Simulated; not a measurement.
TiNi: band structure with PBEsol

TiNi:

```xyz
4
Lattice="2.8837 0.0000 0.0000 0.0000 4.1062 0.0000 -0.6446 0.0000 4.6227" Properties=species:S:1:pos:R:3 pbc="T T T"
Ni   -0.0011    3.0796    0.8080
Ni    2.2402    1.0266    3.8146
Ti    1.5161    1.0266    1.3017
Ti    0.7230    3.0796    3.3209
```

| Item | Value |
| --- | --- |
| Program | unnamed code |
| Task | band structure |
| Functional | PBEsol |
| Potentials or basis | all-electron LAPW, scalar-relativistic |
| Cutoff | 274 eV (chosen from the basis error) |
| Basis error allowed | 0.002 eV/atom |
| k mesh | 9 × 7 × 6 |
| Occupations | fermi-dirac, width 0.05 eV |
| Spin | collinear spin, ferromagnetic start |
| Starting moments | [1.0, 1.0, 1.0, 1.0] μB |

| Item | Value |
| --- | --- |
| Pressure | -5.9 GPa |
| Largest force | 0.143 eV/Å |
| Band gap along the path | none (metal or under the smearing width) |
| Net moment | 0.00 μB per cell |
| Absolute moment | 0.00 μB per cell |

Forces in eV/Å, atoms in the order of the input:
```
Ni   0.078  0.000 -0.120
Ni  -0.078  0.000  0.120
Ti  -0.048  0.000 -0.015
Ti   0.048  0.000  0.015
```

Stress tensor (GPa, compression positive):
```
-4.38  0.00 -0.76
 0.00 -7.23  0.00
-0.76  0.00 -5.97
```

Levels at the corners of the path, in eV from the Fermi level:
Spin up:
```tsv
point	band 27	band 28	band 29	band 30	band 31	band 32	band 33	band 34
Γ	-1.51	-1.37	-0.41	0.20	0.32	0.40	1.21	2.14
Y	-1.71	-1.64	-0.70	0.16	0.19	0.39	0.58	1.40
H	-1.58	-1.14	-0.90	-0.42	-0.10	0.72	1.32	1.56
C	-1.48	-1.08	-0.82	-0.40	-0.20	0.72	1.37	1.55
E	-0.63	-0.63	0.15	0.15	0.45	0.45	0.80	0.80
M1	-0.71	-0.71	-0.15	-0.15	0.61	0.61	0.89	0.89
A	-0.95	-0.95	-0.52	-0.52	-0.24	-0.24	1.00	1.00
X	-1.59	-1.26	-1.13	-0.68	-0.19	0.35	0.93	1.25
```
Spin down:
| point | band 27 | band 28 | band 29 | band 30 | band 31 | band 32 | band 33 | band 34 |
| --- | --- | --- | --- | --- | --- | --- | --- | --- |
| Γ | -1.51 | -1.37 | -0.41 | 0.20 | 0.32 | 0.40 | 1.21 | 2.14 |
| Y | -1.71 | -1.64 | -0.70 | 0.16 | 0.19 | 0.39 | 0.58 | 1.40 |
| H | -1.58 | -1.14 | -0.90 | -0.42 | -0.10 | 0.72 | 1.32 | 1.56 |
| C | -1.48 | -1.08 | -0.82 | -0.40 | -0.20 | 0.72 | 1.37 | 1.55 |
| E | -0.63 | -0.63 | 0.15 | 0.15 | 0.45 | 0.45 | 0.80 | 0.80 |
| M1 | -0.71 | -0.71 | -0.15 | -0.15 | 0.61 | 0.61 | 0.89 | 0.89 |
| A | -0.95 | -0.95 | -0.52 | -0.52 | -0.24 | -0.24 | 1.00 | 1.00 |
| X | -1.59 | -1.26 | -1.13 | -0.68 | -0.19 | 0.35 | 0.93 | 1.25 |

It took 50 s on 4 threads of Arm Neoverse V2, on a shared host, peak memory 1.2 GiB.

Caveat: the starting moments weren't kept.
